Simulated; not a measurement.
## All-electron card of ZrOs

```xyz
2
Lattice="3.2630 0.0000 0.0000 0.0000 3.2630 0.0000 0.0000 0.0000 3.2630" Properties=species:S:1:pos:R:3 pbc="T T T"
Zr    1.6315    1.6315    1.6315
Os    0.0000    0.0000    0.0000
```

Atom numbers follow the list: Zr1, Os2.

The cell is COD entry 1523503, as deposited and not checked against the literature; nothing was relaxed.

Spin–orbit coupling is left out, though it moves levels of the heavy atoms by tenths of an eV or more.

Methods: DFT, PBE, all-electron LAPW, scalar-relativistic; DFT, PBE, PAW with the program's default frozen-core files, scalar-relativistic.

For LAPW: a Γ-centred 13×13×13 k mesh, Fermi–Dirac smearing of 0.03 eV, basis error target 0.25 meV/atom, no spin polarisation. PAW takes a cutoff of 420 eV at this cell. The runs share mesh, smearing and spin set-up. Values come from LAPW unless marked.

| Quantity | Value |
| --- | --- |
| Löwdin charges (with 0.21 e of the cell spilling out of the atomic basis, so their sizes and signs hang on that basis) | Zr1 0.12, Os2 0.09 e |
| Bader charges (from the PAW run) | Zr1 +1.54, Os2 -1.54 e |
| Volume per atom | 17.37 Å³ |

**Question.** Predict this quantity. Band gap.

**Answer.** none: bands cross the Fermi level, a metal.

**Question.** Pressure at this cell: what does the calculation give?

**Answer.** 3.86 GPa.

**Question.** Predict this quantity. Density of states at the Fermi level (0.2 eV bin).

**Answer.** 0.45 states/eV per cell.

Run times: of two timed runs behind this (inputs of 2 atoms), the shorter took 12 s of wall time and the longer 34 s, on one thread of Intel Xeon 6975P-C (Granite Rapids). Launch command: `dft run input.yaml --threads 1 --pin off --max-ram 2048MiB --backend cpu --events-out ev --progress --plain --runs-dir out`. The hosts were shared, so the times are rough. The program was a development build.
